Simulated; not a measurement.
ZrBrN single point

input.yaml

```yaml
crystal:
  lattice:
    - [4.10365, 0.0, 0.0]
    - [0.0, 3.570255, 0.0]
    - [0.0, 0.0, 8.674893]
  atoms:
    - { symbol: Zr, position: [0.0, 0.5, 0.095] }
    - { symbol: Zr, position: [0.5, 0.0, 0.905] }
    - { symbol: "N", position: [0.0, 0.0, 0.965] }
    - { symbol: "N", position: [0.5, 0.5, 0.035] }
    - { symbol: Br, position: [0.0, 0.0, 0.35] }
    - { symbol: Br, position: [0.5, 0.5, 0.65] }
  symmetry: { tolerance: 0.0003 }
kpoints:
  mp_grid: { grid: [6, 7, 3], shift: [0, 0, 0] }
  band_path:
    path:
      - [0.0, 0.0, 0.0]
      - [0.0, 0.5, 0.0]
      - [-0.5, 0.5, 0.0]
      - [-0.5, 0.0, 0.0]
      - [0.0, 0.0, 0.0]
      - [0.0, 0.0, 0.5]
      - [0.0, 0.5, 0.5]
      - [-0.5, 0.5, 0.5]
      - [-0.5, 0.0, 0.5]
      - [0.0, 0.0, 0.5]
      - [0.0, 0.5, 0.0]
    npoints: 6
magnetization:
  noncollinear: true
  spin_orbit: true
scf:
  occupations: { method: fermi_dirac, width: 0.0252 }
  lower_state_search: "off"
  max_iter: 200
hamiltonian:
  pseudopotentials: { kind: paw_fr }
  xc: pbe
basis:
  ecutwfc: 420
  fft_grid_basis: typed
output:
  forces: true
  stress: true
  eigenvalues: true
  bader: true
  populations: true
  elf: true
  write_potential: true
  volumetric_format: npy
  dos:
    e_range: [-12, 8]
    de: 0.05
    projected: { site_lists: { Br: [Br], "N": ["N"], Zr: [Zr] } }
    method: { smearing: { sigma: 0.1, scheme: gaussian } }
checkpoint:
  read: saved_state
```

The saved state is an earlier solution for the same cell, perhaps on another mesh. The state carries no moments; the state need not be the lowest.

Output (shortened):

```
SCF iter   1: F=—  Δρ=1.43e-3  dr2=2.87e-4  dr2_m=0.00e0 (ungated)  |M|=0.00e0 ∫|m|=0.00e0 μB
SCF iter   2: F=—  Δρ=1.01e-3  dr2=1.32e-4  dr2_m=0.00e0 (ungated)  |M|=0.00e0 ∫|m|=0.00e0 μB
SCF iter   3: F=—  Δρ=1.57e-4  dr2=1.28e-5  dr2_m=0.00e0 (ungated)  |M|=0.00e0 ∫|m|=0.00e0 μB
SCF iter   4: F=—  Δρ=2.38e-5  dr2=6.23e-7  dr2_m=0.00e0 (ungated)  |M|=0.00e0 ∫|m|=0.00e0 μB
SCF iter   5: F=-14714.0682 eV  Δρ=7.91e-6  dr2=7.87e-8  dr2_m=0.00e0 (ungated)  |M|=0.00e0 ∫|m|=0.00e0 μB
Magnetization: |M| = 0.0000 μB,  M = (+0.0000, +0.0000, +0.0000) μB
Absolute magnetization: 0.0000 μB (∫|m|)
  site 0: m = (+0.0000, +0.0000, +0.0000) μB, |m| = 0.0000 μB  (R = 0.87 Å)
  site 1: m = (+0.0000, +0.0000, +0.0000) μB, |m| = 0.0000 μB  (R = 0.87 Å)
  site 2: m = (+0.0000, +0.0000, +0.0000) μB, |m| = 0.0000 μB  (R = 0.87 Å)
  site 3: m = (+0.0000, +0.0000, +0.0000) μB, |m| = 0.0000 μB  (R = 0.87 Å)
  site 4: m = (+0.0000, +0.0000, +0.0000) μB, |m| = 0.0000 μB  (R = 1.17 Å)
  site 5: m = (+0.0000, +0.0000, +0.0000) μB, |m| = 0.0000 μB  (R = 1.17 Å)
Free energy (F): -14714.0682 eV
Harris-Foulkes:  -14714.0682 eV  (|F-HF|=1.47e-7)
Internal energy: -14714.0682 eV  (E = F + TS)
E sigma→0 (E₀):  -14714.0682 eV
Fermi energy:    7.1353 eV
--- Per-component energies (eV) ---
  E_band       = -364.7117
  E_kinetic    = 1200.5447
  E_local      = -4423.3494  (includes V_loc(G=0)·N_el)
  E_nonlocal   = 386.5879
  E_hartree    = 1718.8726
  E_xc         = -975.8401
  E_vxc        = -746.1196  (∫ρ·V_xc dr)
  E_paw        = -10656.5830  (= ΣΔE_a)
  E_vpaw       = -220.1112  (= ΣTr[D̂ρ^β])
  E_aug_tail   = 0.0002  (compensation charges beyond the density's cutoff)
  E_ewald      = -1964.3012
  E_smearing   =  0.0000  (= −TS)
--- Forces (eV/Å), atoms counted from 1 ---
  atom   1  Zr     0.0000     0.0000     2.0827
  atom   2  Zr     0.0000     0.0000    -2.0827
  atom   3  N      0.0000     0.0000     0.0192
  atom   4  N      0.0000     0.0000    -0.0192
  atom   5  Br     0.0000     0.0000    -0.8788
  atom   6  Br     0.0000     0.0000     0.8788
--- Stress (GPa, compression-positive) ---
        7.0171       0.0000       0.0000
        0.0000       4.5879       0.0000
        0.0000       0.0000       0.0154
  P = ⅓ Tr σ = 3.8735 GPa (38.735 kbar)
--- Löwdin populations: 6 sites ---
  site symbol       q [e]
     0     Zr     10.9539
     1     Zr     10.9539
     2      N      5.7014
     3      N      5.7014
     4     Br      7.2496
     5     Br      7.2496
  spilling = 0.0040 (of n_electrons = 48.0000)
--- Bader charges: 6 sites ---
  site symbol  charge [e]  shift [e]  m_x [muB]  m_y [muB]  m_z [muB]
     0     Zr      2.2547     0.0002     0.0000     0.0000     0.0000
     1     Zr      2.2547     0.0002     0.0000     0.0000     0.0000
     2      N     -1.6355     0.0003     0.0000     0.0000     0.0000
     3      N     -1.6355     0.0003     0.0000     0.0000     0.0000
     4     Br     -0.6192     0.0001     0.0000     0.0000     0.0000
     5     Br     -0.6192     0.0001     0.0000     0.0000     0.0000
```

Origin: a database entry at a rescaled volume. Caveats: forces this large suggest misplaced atoms in the database entry; atoms or cell far from equilibrium.

Timing: the run behind this (6 atoms in its input) took 84 s of wall time on 2 threads (processor not recorded). The program was a development build.
